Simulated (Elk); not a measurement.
The cell is the one relaxed in the Materials Project (mp-23300), not relaxed further here; entries there can be hypothetical.

A run on NdBi: DFT, PBE, all-electron APW+lo, Dirac cores, scalar-relativistic bands (Elk 11.2.3 with local patches). The input:

```
tasks
  0
  110
  115
  15

xctype
  20

rgkmax
  8.0

gmaxvr
  16.0

lmaxapw
  10

lmaxo
  7

lmaxi
  1

nrmtscf
  2.0

nempty
  8

epspot
  1e-06

epsengy
  1e-05

maxscl
  120

hmaxvr
  6.0

lradstp
  4

swidth
  0.003

reducebf
  0.5

spinpol
  .true.

tforce
  .true.

sppath
  './'

avec
  0.00000000000 6.15479802870 6.15479802870
  6.15479802870 0.00000000000 6.15479802870
  6.15479802870 6.15479802870 0.00000000000

atoms
  2
  'Nd.in'
  1
  0.500000000000 0.500000000000 0.500000000000   0.000 0.000 -0.500
  'Bi.in'
  1
  0.000000000000 0.000000000000 0.000000000000   0.000 0.000 0.000

ngridk
  9 9 9
```

Sphere radii set in the species files: Nd 2.80, Bi 2.80 bohr.

Total energy and RMS change of the potential by loop (first and last loops):

| loop | E (Ha) | RMS ΔV (Ha) |
| --- | --- | --- |
| 1 | -31210.250878 | – |
| 2 | -31212.233301 | 1.67e+00 |
| 3 | -31211.115592 | 1.76e+00 |
| 4 | -31213.978079 | 1.66e+00 |
| 5 | -31214.508102 | 1.01e+00 |
| 17 | -31211.692391 | 3.39e-05 |
| 18 | -31211.692482 | 1.36e-05 |
| 19 | -31211.692561 | 3.38e-06 |
| 20 | -31211.692601 | 4.78e-07 |
| 21 | -31211.692624 | 6.34e-07 |
| 22 | -31211.692631 | 6.81e-08 |
| 23 | -31211.692634 | 5.16e-08 |
| 24 | -31211.692633 | – |

Messages:

```
Error(writeefg): lmaxi too small for calculating the EFG : 1
 Run the ground-state calculation again with lmaxi >= 2
```

Task: Is the run sound, and if not, why?

Result: In part. The ground state converged and stands; the field-gradient step (task 115) then stopped, since the gradient needs l = 2 in the inner part of the spheres and lmaxi = 1 leaves it out. lmaxi of 2 or more cures it.

The Elk run behind this (2 atoms in its input) lasted 89 s of wall time on one thread (processor not recorded).
